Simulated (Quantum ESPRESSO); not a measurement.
Write the native input for Quantum ESPRESSO 7.5 that does the following.

| Property | Result |
| --- | --- |
| Task | single point |
| Functional | PBEsol |
| Potentials or basis | GBRV 1.5 PBEsol |
| Cutoff | 762 eV |
| Density cutoff | 6095 eV |
| k mesh | 10 × 10 × 6 |
| Occupations | fermi-dirac, width 0.05 eV |
| Spin | no spin polarisation |
| Mixing beta | 0.5 |
| Most SCF iterations | 120 |
| SCF threshold | 4e-10 Ry |

TaW:

```xyz
2
Lattice="1.6141 -2.3070 0.0000 1.6141 2.3070 0.0000 0.0000 0.0000 4.5214" Properties=species:S:1:pos:R:3 pbc="T T T"
W     1.6141    0.0000    2.2607
Ta    0.0000    0.0000    0.0000
```

The cell comes from a database or a generator and needn't be the stable form of this composition.

The input as run:

pw.in

```
&CONTROL
  calculation = 'scf'
  prefix = 'pwscf'
  outdir = './tmp'
  pseudo_dir = './pseudo'
  tprnfor = .true.
  tstress = .true.
  disk_io = 'low'
/
&SYSTEM
  ibrav = 0
  celldm(1) = 8
  nat = 2
  ntyp = 2
  ecutwfc = 56
  ecutrho = 448
  nbnd = 21
  occupations = 'smearing'
  smearing = 'fd'
  degauss = 0.00367493
/
&ELECTRONS
  conv_thr = 4d-10
  electron_maxstep = 120
  mixing_beta = 0.5
/
ATOMIC_SPECIES
W    183.8400 w_pbesol_v1.2.uspp.F.UPF
Ta   180.9479 ta_pbesol_v1.uspp.F.UPF
CELL_PARAMETERS alat
  0.3812826678717  -0.5449557946910   0.0000000000000
  0.3812826678717   0.5449557946910   0.0000000000000
  0.0000000000000   0.0000000000000   1.0680255869023
ATOMIC_POSITIONS crystal
W      0.5000000000    0.5000000000    0.5000000000
Ta     0.0000000000    0.0000000000    0.0000000000
K_POINTS automatic
10 10 6 0 0 0
```

pp_density.in

```
&INPUTPP
  prefix = 'pwscf'
  outdir = './tmp'
  filplot = 'density.dat'
  plot_num = 0
/
&PLOT
  nfile = 1
  filepp(1) = 'density.dat'
  iflag = 3
  output_format = 6
  fileout = 'density.cube'
/
```

pp_potential.in

```
&INPUTPP
  prefix = 'pwscf'
  outdir = './tmp'
  filplot = 'potential.dat'
  plot_num = 11
/
&PLOT
  nfile = 1
  filepp(1) = 'potential.dat'
  iflag = 3
  output_format = 6
  fileout = 'potential.cube'
/
```

Potentials or basis: GBRV 1.5 PBEsol.

The run is started by

```sh
$ OMP_NUM_THREADS=1 mpirun -n 2 pw.x -nk 2 -in pw.in > pw.out
$ OMP_NUM_THREADS=1 mpirun -n 1 pp.x -in pp_density.in > pp_density.out
$ OMP_NUM_THREADS=1 mpirun -n 1 pp.x -in pp_potential.in > pp_potential.out
```

It gave:

| Quantity | Value |
| --- | --- |
| Pressure | -5.0 GPa |
| Band gap on the k mesh | none (metal or under the smearing width) |

Run time: 90 s on 2 MPI ranks on Intel(R) Xeon(R) Processor @ 2.50GHz (Skylake/Cascade Lake), on a shared host, peak memory 0.44 GiB a rank.
